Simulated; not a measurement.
Space group R3c:H (No. 161). a = 5.137 Å, b = 5.137 Å, c = 13.802 Å, α = 90.00°, β = 90.00°, γ = 120.00°
```tsv
atom	site	symmetry	x	y	z
Li	6a	3.	0.6667	0.3333	0.0500
Ta	6a	3.	0.6667	0.3333	0.3330
O	18b	1	0.0103	0.3805	0.2642
```

Equation of state of this LiTaO3 structure (not necessarily the ground state), with shape and atoms relaxed at each volume where symmetry leaves them free. Method: DFT r2SCAN, scalar-relativistic, plane waves, PAW.

Plane waves to 500 eV, a k mesh through Γ of 6×6×6 on the computed 10-atom cell and Gaussian smearing (0.02 eV); no spin polarisation.

```csv
V (Å³/atom),E − E(largest V) (meV/atom),P (GPa),gap on mesh (eV)
9.882,3.80,9.38,4.60
10.198,-9.62,4.29,4.48
10.513,-13.76,-0.01,4.36
10.828,-10.06,-3.63,4.28
11.144,0.00,-6.49,4.22
```

Q: Fit a third-order Birch–Murnaghan equation to E(V).

A: V0 = 10.51 Å³/atom, B0 = 131 GPa, B0' = 5.2.

Spin-orbit coupling is left out, which matters for the bands of heavy elements.

Cost: 5 runs of about 13 core-minutes in all, on Intel Xeon Platinum 8223CL (Skylake/Cascade Lake) (shared hosts).